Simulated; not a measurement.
Crystal: EuZn2P2.

```
Eu Zn P
1.0
     4.06419    0.00000    0.00000
    -2.03209    3.51969    0.00000
     0.00000    0.00000    6.91073
Eu Zn P
1 2 2
Direct
  0.00000 0.00000 0.00000
  0.33333 0.66667 0.63406
  0.66667 0.33333 0.36594
  0.33333 0.66667 0.27023
  0.66667 0.33333 0.72977
```

The cell is a database's computed one.

| Item | Value |
| --- | --- |
| Program | unnamed code |
| Task | relaxation of cell and atoms |
| Functional | BLYP |
| Potentials or basis | built-in PAW |
| Cutoff | 420 eV (not typed: the program's choice for these potentials) |
| k mesh | 8 × 8 × 4 |
| Occupations | fermi-dirac, width 0.05 eV |
| Spin | collinear spin, ferromagnetic start |
| Starting moments | [7.0, 0.0, 0.0, 0.0, 0.0] μB |

At the start: volume 19.77 Å³/atom.

Problem. How do energy, volume and symmetry change on relaxing?

Solution. It ends after 6 steps and the volume is 21.32 Å³/atom (+7.8 %); space group P-3m1 (No. 164, to 0.05 Å); moment 6.97 μB per cell.

The path:
```csv
step,energy change (eV),largest force (eV/Å),volume (Å³)
1,0.0000,0.2787,98.86
2,-0.1045,0.3299,105.62
3,-0.1216,0.0486,106.40
4,-0.1221,0.0238,106.57
5,-0.1223,0.0007,106.61
6,-0.1257,0.0003,106.61
```

Final structure:
```yaml
crystal:
  lattice:
    - [4.18567, 0.00000, 0.00000]
    - [-2.09284, 3.62490, 0.00000]
    - [0.00000, 0.00000, 7.02643]
  atoms:
    - { symbol: Eu, position: [0.00000, 0.00000, 0.00000] }
    - { symbol: Zn, position: [0.33333, 0.66667, 0.63601] }
    - { symbol: Zn, position: [0.66667, 0.33333, 0.36399] }
    - { symbol: P, position: [0.33333, 0.66667, 0.26810] }
    - { symbol: P, position: [0.66667, 0.33333, 0.73190] }
```

Caveat: the plane-wave basis is chosen anew once the cell has moved, so the energies of steps on either side of that aren't comparable; a cell with one magnetic atom can't hold antiferromagnetic order, which such compounds often take; without U or exact exchange the f levels are misplaced, which can close gaps and shift moments and volumes; the PAW data sets come from PBE, with cores solved anew for the run's functional, which leaves a small shift of forces and pressure.

The BLYP cell relaxation behind this (5 atoms in its input) took 1.7 min (wall time) on 2 threads of Intel Xeon at 2.5 GHz (Skylake/Cascade Lake), with a peak memory of 0.59 GiB. Command: `dft run input.yaml --threads 2 --pin off --max-ram 5632MiB --backend cpu --events-out ev --progress --plain --runs-dir out`. The host was shared with other jobs. The program was a development build.
